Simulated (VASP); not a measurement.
A run of VASP 6.6.1:

The input INCAR:

```
SYSTEM = TiS2
ALGO = Fast ; EDIFF = 1E-6
ENCUT = 520 ; GGA = PE
ISIF = 2 ; ISMEAR = 0
LASPH = .TRUE. ; LCHARG = .FALSE.
LREAL = .FALSE. ; LWAVE = .FALSE.
NBANDS = 60 ; NELM = 100
PREC = Accurate ; SIGMA = 0.1
```

File KPOINTS:

```
k-points
0
G
  6 6 6
  0 0 0
```

File POSCAR:

```
TiS2
1.0
    0.0000000000      4.9153215599      4.9153215599
    4.9153215599      0.0000000000      4.9153215599
    4.9153215599      4.9153215599      0.0000000000
Ti S
4 8
Direct
    0.1250000000      0.1250000000      0.6250000000
    0.1250000000      0.6250000000      0.1250000000
    0.6250000000      0.1250000000      0.1250000000
    0.1250000000      0.1250000000      0.1250000000
    0.3725289342      0.3725289342      0.3725289342
    0.3675868025      0.8774710658      0.8774710658
    0.8774710658      0.8774710658      0.3675868025
    0.8774710658      0.3675868025      0.8774710658
    0.8774710658      0.8774710658      0.8774710658
    0.8824131975      0.3725289342      0.3725289342
    0.3725289342      0.8824131975      0.3725289342
    0.3725289342      0.3725289342      0.8824131975
```

Potentials or basis: VASP PAW PBE potentials, release 64 (Ti_sv, S).

Run with:

```sh
$ cat potpaw_PBE.64/Ti_sv/POTCAR potpaw_PBE.64/S/POTCAR > POTCAR
$ mpirun -np 1 vasp_std > vasp.out
```

Hardware: 1 thread of Intel(R) Xeon(R) Platinum 8488C (Sapphire Rapids) (shared host).

**Question.** How long does it take, and how much memory?

**Answer.** It took 11 min on 1 thread of Intel(R) Xeon(R) Platinum 8488C (Sapphire Rapids) (shared host), peak memory 0.49 GiB. Counts: scf iterations 28, k points 16.
